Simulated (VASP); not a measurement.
# ZrPbO3: single point with r2SCAN

ZrPbO3:

```
Zr Pb O
1.0
     4.11725    0.00000    0.00000
     0.00000    2.93100    2.99626
     0.00000   -2.93100    2.99626
Zr Pb O
1 1 3
Cartesian
  2.0586 0.0000 3.0441
  0.0000 0.0000 5.6975
  2.0586 -1.5619 1.7698
  2.0586 1.5619 1.7698
  0.0000 0.0000 3.3413
```

The cell comes from a database or a generator and needn't be the stable form of this composition.

```
Program             : VASP 6.6.1
Task                : single point
Functional          : r2SCAN
Potentials or basis : VASP PAW PBE potentials, release 64 (Zr_sv, Pb_d, O)
Cutoff              : 520 eV
k mesh              : 6 × 6 × 6
Occupations         : gaussian, width 0.02 eV
Spin                : no spin polarisation
```

| Item | Value |
| --- | --- |
| Pressure | 2.3 GPa |
| Largest force | 0.047 eV/Å |
| Band gap on the k mesh | 3.10 eV, indirect (least direct gap 3.35 eV) |

Forces in eV/Å, atoms in the order of the input:
```
Zr   0.000  0.000 -0.042
Pb   0.000  0.000  0.047
O    0.000  0.007 -0.011
O    0.000 -0.007 -0.011
O    0.000  0.000  0.016
```

Stress tensor (GPa, compression positive):
```
2.51 0.00 0.00
0.00 2.46 0.00
0.00 0.00 2.07
```

Levels at points of the mesh, in eV from the valence-band top:
| k point | band 19 | band 20 | band 21 | band 22 | band 23 | band 24 | band 25 | band 26 |
| --- | --- | --- | --- | --- | --- | --- | --- | --- |
| (0.00, 0.00, 0.00) | -1.40 | -1.38 | -1.27 | -0.79 | 3.95 | 4.46 | 4.65 | 5.94 |
| (0.50, 0.00, 0.00) | -1.81 | -1.40 | -0.83 | 0.00 | 3.64 | 4.79 | 5.39 | 5.51 |
| (0.00, 0.50, 0.00) | -1.76 | -1.29 | -0.91 | -0.24 | 3.10 | 4.27 | 5.67 | 5.79 |
| (0.50, 0.50, 0.00) | -2.19 | -1.25 | -1.01 | -0.56 | 4.96 | 5.23 | 5.41 | 6.01 |
| (0.00, 0.50, 0.50) | -2.28 | -1.27 | -1.03 | -0.37 | 4.94 | 5.17 | 5.35 | 5.88 |
| (0.50, 0.50, 0.50) | -3.41 | -0.63 | -0.50 | -0.29 | 6.37 | 6.42 | 6.50 | 7.01 |

Wall time 2.2 min on 1 thread of Intel(R) Xeon(R) 6975P-C (Granite Rapids) (shared host), peak memory 0.25 GiB.

Caveat: the PAW data sets were made with another functional, which shifts forces and pressure a little; spin-orbit coupling is left out, which as a rule narrows the gap of such compounds by several tenths of an eV. r2SCAN opens gaps a little over a GGA but as a rule still falls short of measured ones.
